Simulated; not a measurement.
# CrB2 (P6/mmm): notebook

Runs on CrB2. Level: PBEsol. Tasks: single point.

Everything below comes from runs of the program. Logs are shortened: lines on timing, memory, paths and dates and some standing lists are left out, and cuts for length are marked.

## Step 1: Starting point

Symmetry: P6/mmm, No. 191, hexagonal system. Conventional cell: a = 2.970 Å, b = 2.970 Å, c = 3.070 Å, α = 90.00°, β = 90.00°, γ = 120.00°. Around Cr (site symmetry 6/mmm) lie 12 B at 2.30 Å. B (site symmetry -6m2) is surrounded by 3 B at 1.71 Å.

## Step 2: Single point, PBEsol

The input, input.yaml:

```yaml
crystal:
  lattice:
    - [2.97, 0.0, 0.0]
    - [-1.485, 2.5720954492, 0.0]
    - [0.0, 0.0, 3.07]
  atoms:
    - { symbol: Cr, position: [0.0, 0.0, 0.0] }
    - { symbol: B, position: [0.6666666667, 0.3333333333, 0.5] }
    - { symbol: B, position: [0.3333333333, 0.6666666667, 0.5] }
hamiltonian:
  xc: pbesol
  pseudopotentials: { kind: paw }
kpoints:
  mp_grid: { grid: [10, 10, 9] }
scf:
  occupations: { method: fermi_dirac, width: 0.05 }
output:
  forces: true
  stress: true
  eigenvalues: true
  write_density: true
  write_potential: true
  elf: true
  volumetric_format: npy
```

Potentials or basis: built-in PAW.

Started as:

```sh
dft run input.yaml --threads 2 --pin off --max-ram 5632MiB --backend cpu --events-out ev --progress --plain --runs-dir out
```

The program printed:

```text
Warning: RAYON_NUM_THREADS=2 ignored (pool sized by the plan → 2); use --threads N
Engine: dft, aarch64-unknown-linux-gnu
Pseudopotentials: kind: paw
Pseudopotential: Cr, paw, valence charge 14, recommended cutoff 420 eV (normal), Cr.paw
Pseudopotential: B, paw, valence charge 3, recommended cutoff 420 eV (normal), B.paw
Functional definition: PBEsol
  exchange = pbesol_x
  correlation = pbesol_c
Crystal: 3 atoms, lattice volume = 23.452 Å³
Basis set: ecut = 420 eV, 443 PW (Γ), exchange–correlation on 40×40×48 points (8 copies of the dense FFT grid, shifted against one another)
Bands: 14, of which v1, the nominal top of the filled ones, is band 10 counted from 1 (9 counted from 0)
Symmetry: 24 space group operations
Space group: P6/mmm (ITA 191), of the structure as read, at distance tolerance 2.9e-5 Å
k-points: 70 of 900
Non-local potential: Cr, projectors of the file, l = 0: 3, l = 1: 2, l = 2: 3, l = 3: 1
Non-local potential: B, projectors of the file, l = 0: 2, l = 1: 2, l = 2: 1
PAW form: soft (Blöchl's): semilocal exchange-correlation on the pseudo side does not see the compensation charge
PAW frozen core: Cr, regenerated for the run's functional, and the local potential with it (the file was generated under x = pbe(κ = 0.804, μ = 0.2195149727645171), c = pbe(β = 0.06672455060314922))
PAW frozen core: B, regenerated for the run's functional, and the local potential with it (the file was generated under x = pbe(κ = 0.804, μ = 0.2195149727645171), c = pbe(β = 0.06672455060314922))
PAW one-centre angular grid: Cr, 590 points (default); XC on 64 Gauss nodes
PAW one-centre angular grid: B, 110 points (default); XC on 64 Gauss nodes
Initial density: superposition of atomic densities (neutral atoms: chi_scale 0, normalization atom), corrected by the library's trained network
Initial wavefunctions: pseudopotential atomic-orbital guess
Functional: x = pbesol(κ = 0.804, μ = 0.12345679012345678), c = pbesol(β = 0.046)
SCF iter   1: F=—  HF=-3655.558630 eV  |F-HF|=—  |Δ(HF+E_count)|=         —  Δρ=8.30e-3  dr2=1.01e-2  ethr=1.77e-3  ⟨swp⟩=3.8  Hψ=4348  notcnv=0
preconditioner: auto → none  [metal: Δε(μ)=0.040 eV  Ē_g=7.807 eV  σ=0.050 eV  W_gap=0.19  n_scr=8 (ndim 8)  ℏωp=26.6 eV  f_vac=0.000  D(μ)=3.00/eV (n_scr^D=52)  sad-step TF]
SCF iter   2: F=—  HF=-3655.555693 eV  |F-HF|=—  |Δ(HF+E_count)|=   2.94e-3  Δρ=3.84e-3  dr2=5.34e-3  ethr=5.07e-5  ⟨swp⟩=2.8  Hψ=2317  notcnv=0
SCF iter   3: F=—  HF=-3655.554562 eV  |F-HF|=—  |Δ(HF+E_count)|=   1.13e-3  Δρ=1.93e-3  dr2=1.16e-3  ethr=2.67e-5  ⟨swp⟩=2.1  Hψ=1369  notcnv=0
SCF iter   4: F=—  HF=-3655.554426 eV  |F-HF|=—  |Δ(HF+E_count)|=   1.36e-4  Δρ=1.09e-3  dr2=1.46e-4  ethr=5.78e-6  ⟨swp⟩=1.8  Hψ=1123  notcnv=0
SCF iter   5: F=—  HF=-3655.554377 eV  |F-HF|=—  |Δ(HF+E_count)|=   4.87e-5  Δρ=1.35e-4  dr2=1.75e-6  ethr=7.30e-7  ⟨swp⟩=1.8  Hψ=1324  notcnv=0
SCF iter   6: F=—  HF=-3655.554388 eV  |F-HF|=—  |Δ(HF+E_count)|=   1.10e-5  Δρ=9.12e-6  dr2=1.23e-8  ethr=5.00e-10  ⟨swp⟩=5.5  Hψ=5805  notcnv=0
SCF iter   7: F=-3655.554388 eV  HF=-3655.554388 eV  |F-HF|=9.28e-11  |Δ(HF+E_count)|=   2.69e-9  Δρ=1.71e-6  dr2=3.92e-10  ethr=6.14e-11  ⟨swp⟩=4.7  Hψ=4894  notcnv=0
SCF 1 converged in 7 iterations: F = -3655.554388 eV  dr2 = 3.92e-10
SCF converged after 7 iterations
Free energy (F): -3655.554388 eV
Harris-Foulkes:  -3655.554388 eV  (|F-HF|=9.28e-11)
Internal energy: -3655.529812 eV  (E = F + TS)
E sigma→0 (E₀):  -3655.542100 eV
Entropy (-TS):   -0.024576 eV (-8.192 meV/atom)
Fermi energy:    16.559818 eV
--- Per-component energies (eV) ---
  E_band       = -140.441135
  E_kinetic    = 444.845956
  E_local      = -1463.002376  (includes V_loc(G=0)·N_el)
  E_nonlocal   = 102.733297
  E_hartree    = 637.953010
  E_xc         = -204.424630
  E_vxc        = -256.193881  (∫ρ·V_xc dr)
  E_paw        = -1318.471157  (= ΣΔE_a)
  E_vpaw       = -244.731451  (= ΣTr[D̂ρ^β])
  E_aug_tail   = 0.000398  (compensation charges beyond the density's cutoff)
  E_ewald      = -1855.353730
  E_core_change = 0.189421  (= ΣΔE_core)
  E_smearing   = -0.024576  (= −TS)
  E_closure    = 0.000000  (closes the sum)
  Σ components = -3655.554388   (vs F -3655.554388, Δ=0.00e0)
--- Forces (eV/Å), atoms counted from 1 ---
  atom   1  Cr    -0.00000000     0.00000000     0.00000000
  atom   2  B     -0.00000000    -0.00000000     0.00000000
  atom   3  B     -0.00000000     0.00000000    -0.00000000
  max |Σ_I F_I| component: 1.11e-16 eV/Å
--- Stress (GPa, compression-positive) ---
      -12.334957       0.000000      -0.000000
        0.000000     -12.334957      -0.000000
       -0.000000      -0.000000     -20.304090
  P = ⅓ Tr σ = -14.9913 GPa (-149.913 kbar)
--- Band table (eV; the first three rows and the last of 70) ---
  k-point 0: bands = ["-55.4771", "-27.0117", "-26.8605", "-26.8605", "1.6970", "12.7505", "12.7505", "13.1443", "13.6269", "16.2428", "16.2428", "18.7541", "18.7541", "21.6422"]
  k-point 1: bands = ["-55.4762", "-27.0236", "-26.8595", "-26.8595", "1.8667", "11.9106", "12.8879", "12.8879", "14.5282", "15.9734", "15.9734", "18.5070", "18.5070", "22.1304"]
  k-point 2: bands = ["-55.4741", "-27.0534", "-26.8569", "-26.8569", "2.3523", "10.2847", "13.2929", "13.2929", "15.3580", "15.4174", "15.4174", "17.8306", "17.8306", "23.3016"]
  k-point 69: bands = ["-55.4477", "-27.0724", "-26.9852", "-26.9527", "6.7296", "7.7437", "9.6617", "11.8643", "12.2373", "16.8329", "17.9989", "18.4600", "18.9186", "19.5097"]
```

It took 1.6 s on 2 threads of Arm Neoverse V2, shared host; peak memory 0.3 GiB.

What came out:

| Quantity | Value |
| --- | --- |
| Free energy | -3655.5544 eV |
| Pressure | -15.0 GPa |
| Band gap on the k mesh | none (metal or under the smearing width) |

Stress tensor (GPa, compression positive):
```
-12.33   0.00   0.00
  0.00 -12.33   0.00
  0.00   0.00 -20.30
```

Caveat: the PAW data sets come from PBE, with cores solved anew for the run's functional, which leaves a small shift of forces and pressure. Spin polarisation is off, so any magnetic state and its effect on volume and gap are missing.

## Step 3: Single point, PBEsol, collinear spin, ferromagnetic start

Edit input.yaml of step 2 so:

```diff
@@ -6,3 +6,3 @@
   atoms:
-    - { symbol: Cr, position: [0.0, 0.0, 0.0] }
+    - { symbol: Cr, position: [0.0, 0.0, 0.0], spin: 3.0 }
     - { symbol: B, position: [0.6666666667, 0.3333333333, 0.5] }
@@ -12,2 +12,4 @@
   pseudopotentials: { kind: paw }
+magnetization:
+  spin_polarized: true
 kpoints:
```

Potentials or basis: built-in PAW.

Started as:

```sh
dft run input.yaml --threads 2 --pin off --max-ram 5632MiB --backend cpu --events-out ev --progress --plain --runs-dir out
```

Run time: 3.9 s. Hardware: 2 threads of Arm Neoverse V2, shared host; peak memory 0.32 GiB.

It converged, with:

| Quantity | Value |
| --- | --- |
| Free energy | -3655.6086 eV |
| Pressure | -11.3 GPa |
| Band gap on the k mesh | none (metal or under the smearing width) |
| Net moment | 1.15 μB per cell |
| Absolute moment | 1.22 μB per cell |
| Site moments | Cr +1.08; B -0.01 μB |

Stress tensor (GPa, compression positive):
```
 -9.73   0.00   0.00
  0.00  -9.73   0.00
  0.00   0.00 -14.49
```

Levels at points of the mesh, in eV from the Fermi level:
Spin up:
```tsv
k point	band 9	band 10	band 11	band 12	band 13	band 14
(0.00, 0.00, 0.00)	-2.80	-0.45	-0.45	2.10	2.10	5.21
(0.00, -0.50, 0.00)	-3.78	-0.83	-0.01	0.48	3.37	5.70
```
Spin down:
| k point | band 6 | band 7 | band 8 | band 9 | band 10 | band 11 | band 12 | band 13 |
| --- | --- | --- | --- | --- | --- | --- | --- | --- |
| (0.00, 0.00, 0.00) | -3.44 | -3.44 | -2.76 | -2.59 | 0.37 | 0.37 | 2.71 | 2.71 |
| (0.00, -0.50, 0.00) | -10.28 | -4.05 | -3.71 | -2.91 | -0.04 | 1.07 | 1.83 | 3.39 |

Caveat: a cell with one magnetic atom can't hold antiferromagnetic order, which such compounds often take; the PAW data sets come from PBE, with cores solved anew for the run's functional, which leaves a small shift of forces and pressure.

## Step 4: Single point, PBEsol, collinear spin, random start

Edit input.yaml of step 3 so:

```diff
@@ -6,3 +6,3 @@
   atoms:
-    - { symbol: Cr, position: [0.0, 0.0, 0.0], spin: 3.0 }
+    - { symbol: Cr, position: [0.0, 0.0, 0.0], spin: 2.77 }
     - { symbol: B, position: [0.6666666667, 0.3333333333, 0.5] }
@@ -22,5 +22 @@
   eigenvalues: true
-  write_density: true
-  write_potential: true
-  elf: true
-  volumetric_format: npy
```

Started as:

```sh
dft run input.yaml --threads 2 --pin off --max-ram 5632MiB --backend cpu --events-out ev --progress --plain --runs-dir out
```

Wall time 3.2 s (2 threads of Arm Neoverse V2, shared host); peak memory 0.32 GiB.

Results (log left out):

```
Free energy            : -3655.6086 eV
Pressure               : -11.3 GPa
Band gap on the k mesh : none (metal or under the smearing width)
Net moment             : 1.15 μB per cell
Absolute moment        : 1.22 μB per cell
Site moments           : Cr +1.08; B -0.01 μB
```

Stress tensor (GPa, compression positive):
```
 -9.73   0.00   0.00
  0.00  -9.73   0.00
  0.00   0.00 -14.49
```

Levels at points of the mesh, in eV from the Fermi level:
Spin up:
```csv
k point,band 9,band 10,band 11,band 12,band 13,band 14
"(0.00, 0.00, 0.00)",-2.80,-0.45,-0.45,2.10,2.10,5.21
"(0.00, -0.50, 0.00)",-3.78,-0.83,-0.01,0.48,3.37,5.70
```
Spin down:
```csv
k point,band 5,band 6,band 7,band 8,band 9,band 10,band 11,band 12,band 13,band 14
"(0.00, 0.00, 0.00)",-14.67,-3.44,-3.44,-2.76,-2.59,0.37,0.37,2.71,2.71,5.28
"(0.00, -0.50, 0.00)",-10.35,-10.28,-4.05,-3.71,-2.91,-0.04,1.07,1.83,3.39,6.15
```

Caveat: a cell with one magnetic atom can't hold antiferromagnetic order, which such compounds often take; the PAW data sets come from PBE, with cores solved anew for the run's functional, which leaves a small shift of forces and pressure.

## Step 5: Single point, PBEsol, collinear spin, ferromagnetic start

Edit input.yaml of step 4 so:

```diff
@@ -6,3 +6,3 @@
   atoms:
-    - { symbol: Cr, position: [0.0, 0.0, 0.0], spin: 2.77 }
+    - { symbol: Cr, position: [0.0, 0.0, 0.0], spin: 4.5 }
     - { symbol: B, position: [0.6666666667, 0.3333333333, 0.5] }
@@ -22 +22,5 @@
   eigenvalues: true
+  write_density: true
+  write_potential: true
+  elf: true
+  volumetric_format: npy
```

Potentials or basis: built-in PAW.

Started as:

```sh
dft run input.yaml --threads 2 --pin off --max-ram 5632MiB --backend cpu --events-out ev --progress --plain --runs-dir out
```

The program printed:

```text
Warning: RAYON_NUM_THREADS=2 ignored (pool sized by the plan → 2); use --threads N
Engine: dft, aarch64-unknown-linux-gnu
Pseudopotentials: kind: paw
Pseudopotential: Cr, paw, valence charge 14, recommended cutoff 420 eV (normal), Cr.paw
Pseudopotential: B, paw, valence charge 3, recommended cutoff 420 eV (normal), B.paw
Functional definition: PBEsol
  exchange = pbesol_x
  correlation = pbesol_c
Crystal: 3 atoms, lattice volume = 23.452 Å³
Basis set: ecut = 420 eV, 443 PW (Γ), exchange–correlation on 40×40×48 points (8 copies of the dense FFT grid, shifted against one another)
Bands: 17, of which v1, the nominal top of the filled ones, is band 10 counted from 1 (9 counted from 0)
Symmetry: 24 space group operations
Space group: P6/mmm (ITA 191), of the structure as read, at distance tolerance 2.9e-5 Å
Magnetic group: BNS 191.233 (UNI 1463), of the structure as read, at distance tolerance 2.9e-5 Å
k-points: 70 of 900
Non-local potential: Cr, projectors of the file, l = 0: 3, l = 1: 2, l = 2: 3, l = 3: 1
Non-local potential: B, projectors of the file, l = 0: 2, l = 1: 2, l = 2: 1
PAW form: soft (Blöchl's): semilocal exchange-correlation on the pseudo side does not see the compensation charge
PAW frozen core: Cr, regenerated for the run's functional, and the local potential with it (the file was generated under x = pbe(κ = 0.804, μ = 0.2195149727645171), c = pbe(β = 0.06672455060314922))
PAW frozen core: B, regenerated for the run's functional, and the local potential with it (the file was generated under x = pbe(κ = 0.804, μ = 0.2195149727645171), c = pbe(β = 0.06672455060314922))
PAW one-centre angular grid: Cr, 590 points (default); XC on 64 Gauss nodes
PAW one-centre angular grid: B, 110 points (default); XC on 64 Gauss nodes
Initial density: superposition of atomic densities (chi_scale 0.1, normalization cell)
Starting moments: Σ|m| = 4.5 μB on 1 of 3 sites
Initial wavefunctions: pseudopotential atomic-orbital guess
Functional: x = pbesol(κ = 0.804, μ = 0.12345679012345678), c = pbesol(β = 0.046)
SCF iter   1: F=—  HF=-3662.425790 eV  |F-HF|=—  |Δ(HF+E_count)|=         —  Δρ=3.31e-1 (↑3.31e-1 ↓1.10e-1)  dr2=2.10e1  dr2_m=9.38e0  M=0.759 μB ∫|m|=0.769 μB  β_m=0.30  ethr=3.10e-3  ⟨swp⟩=4.1  Hψ=9886  notcnv=0
Mixer restart at iter 1: flushing history
preconditioner: auto → none  [metal: Δε(μ)=0.021 eV  Ē_g=11.772 eV  σ=0.050 eV  W_gap=0.11  n_scr=8 (ndim 8)  ℏωp=26.6 eV  f_vac=0.000  D(μ)=1.76/eV (n_scr^D=20)  sad-step TF]
[... 9 lines left out ...]
SCF iter  11: F=—  HF=-3655.608556 eV  |F-HF|=—  |Δ(HF+E_count)|=   1.28e-8  Δρ=3.59e-6 (↑2.52e-6 ↓3.59e-6)  dr2=9.91e-9  dr2_m=1.02e-10  M=1.151 μB ∫|m|=1.224 μB  β_m=0.86  ethr=3.64e-10  ⟨swp⟩=2.0  Hψ=2835  notcnv=0  defer=164
SCF iter  12: F=-3655.608556 eV  HF=-3655.608556 eV  |F-HF|=2.73e-11  |Δ(HF+E_count)|=  4.92e-10  Δρ=3.12e-7 (↑3.12e-7 ↓1.32e-7)  dr2=3.15e-11  dr2_m=3.89e-12  M=1.151 μB ∫|m|=1.224 μB  ethr=4.95e-11  ⟨swp⟩=8.3  Hψ=12673  notcnv=0
SCF 1 converged in 12 iterations: F = -3655.608556 eV  dr2 = 3.15e-11
SCF converged after 12 iterations
Magnetization: 1.1510 μB (10.5755 up, 9.4245 down)
Absolute magnetization: 1.2239 μB (∫|ρ↑−ρ↓|, with the PAW one-centre terms)
Spin contamination: 0.0139 ħ² per cell (⟨S²⟩ above its minimum at these occupations)
Per-site moments (μB) at R_I (Å): [(1.0827560715241726, 0.9493349419585858), (-0.010570846364502385, 0.7073262485354702), (-0.010570846364502395, 0.7073262485354702)]
Free energy (F): -3655.608556 eV
Harris-Foulkes:  -3655.608556 eV  (|F-HF|=2.73e-11)
Internal energy: -3655.591685 eV  (E = F + TS)
E sigma→0 (E₀):  -3655.600121 eV
Entropy (-TS):   -0.016870 eV (-5.623 meV/atom)
Fermi energy:    16.404455 eV
--- Per-component energies (eV) ---
  E_band       = -139.296778
  E_kinetic    = 445.101359
  E_local      = -1464.865452  (includes V_loc(G=0)·N_el)
  E_nonlocal   = 103.511608
  E_hartree    = 639.344579
  E_xc         = -204.459374
  E_vxc        = -256.231208  (∫ρ·V_xc dr)
  E_paw        = -1319.060490  (= ΣΔE_a)
  E_vpaw       = -245.502894  (= ΣTr[D̂ρ^β])
  E_aug_tail   = 0.000395  (compensation charges beyond the density's cutoff)
  E_ewald      = -1855.353730
  E_core_change = 0.189421  (= ΣΔE_core)
  E_smearing   = -0.016870  (= −TS)
  E_closure    = 0.000000  (closes the sum)
  Σ components = -3655.608556   (vs F -3655.608556, Δ=0.00e0)
--- Forces (eV/Å), atoms counted from 1 ---
  atom   1  Cr    -0.00000000     0.00000000     0.00000000
  atom   2  B      0.00000000    -0.00000000     0.00000000
  atom   3  B     -0.00000000     0.00000000    -0.00000000
  max |Σ_I F_I| component: 5.55e-17 eV/Å
--- Stress (GPa, compression-positive) ---
       -9.727277       0.000000      -0.000000
        0.000000      -9.727277      -0.000000
       -0.000000      -0.000000     -14.486291
  P = ⅓ Tr σ = -11.3136 GPa (-113.136 kbar)
--- Band table (eV; the first three rows and the last of 140) ---
  k-point 0 ↑: bands = ["-55.9351", "-27.4562", "-27.3193", "-27.3193", "1.6622", "12.5569", "12.5569", "12.7060", "13.6020", "15.9518", "15.9518", "18.5023", "18.5023", "21.6128", "21.6128", "23.6491", "24.3380"]
  k-point 1 ↑: bands = ["-55.9343", "-27.4677", "-27.3183", "-27.3183", "1.8328", "11.7198", "12.6917", "12.6917", "14.2234", "15.6972", "15.6972", "18.2629", "18.2629", "22.0867", "22.0867", "23.5541", "25.0768"]
  k-point 2 ↑: bands = ["-55.9322", "-27.4970", "-27.3158", "-27.3158", "2.3210", "10.1733", "13.0878", "13.0878", "14.9074", "15.1645", "15.1645", "17.6076", "17.6076", "23.2366", "23.2366", "23.3359", "26.7321"]
  k-point 69 ↓: bands = ["-54.6850", "-26.3190", "-26.2853", "-26.1891", "6.7780", "7.8004", "9.7230", "11.9861", "12.4285", "17.8831", "18.5422", "18.9420", "19.3946", "19.9549", "22.3639", "27.2161", "27.5643"]
```

rho_z.tsv:

```text
# z_ang	rho[e/angstrom^3]	rho_spin[e/angstrom^3]
# format = dft-planar-average/11
# lattice	2.970000000	0.000000000	0.000000000
# lattice	-1.485000000	2.572095449	0.000000000
# lattice	0.000000000	0.000000000	3.070000000
# sites	3
# site	24	0.000000000	0.000000000	0.000000000
# site	5	1.485000000	0.857365150	1.535000000
# site	5	0.000000000	1.714730299	1.535000000
0.000000	2.033975e0	1.849624e-1
0.127917	1.887852e0	1.631222e-1
0.255833	1.523640e0	1.160566e-1
0.383750	1.102639e0	7.536005e-2
0.511667	7.620381e-1	5.306359e-2
0.639583	5.558541e-1	3.977992e-2
[... 16 lines left out ...]
2.814167	1.523640e0	1.160566e-1
2.942083	1.887852e0	1.631222e-1
```

Wall time 3.9 s (2 threads of Arm Neoverse V2, shared host); peak memory 0.32 GiB.

What came out:

| Property | Result |
| --- | --- |
| Free energy | -3655.6086 eV |
| Pressure | -11.3 GPa |
| Band gap on the k mesh | none (metal or under the smearing width) |
| Net moment | 1.15 μB per cell |
| Absolute moment | 1.22 μB per cell |
| Site moments | Cr +1.08; B -0.01 μB |

Caveat: the moment fell far below its start of 4.5 μB, so a state of higher moment may lie lower in energy; a cell with one magnetic atom can't hold antiferromagnetic order, which such compounds often take; the PAW data sets come from PBE, with cores solved anew for the run's functional, which leaves a small shift of forces and pressure.

## Step 6: Summary

```csv
spin,gap on the mesh (eV),pressure (GPa),moment (μB)
off,none,-15.0,-
"collinear, ferromagnetic start",none,-11.3,1.15
"collinear, random start",none,-11.3,1.15
```

Alike in all rows: task single point; level PBEsol; potentials or basis built-in PAW; cell as given; k mesh 10 × 10 × 9; cutoff (eV) 420; smearing fermi-dirac 0.05 eV.

Every run on the cell as given and a fine mesh finds a metal.

Caveats: the PAW data sets come from PBE, with cores solved anew for the run's functional, which leaves a small shift of forces and pressure; a cell with one magnetic atom can't hold antiferromagnetic order, which such compounds often take (some runs); the moment fell far below its start of 4.5 μB, so a state of higher moment may lie lower in energy (some runs).

Total energies depend on the potentials used, so only differences within one code and one set of settings carry meaning.
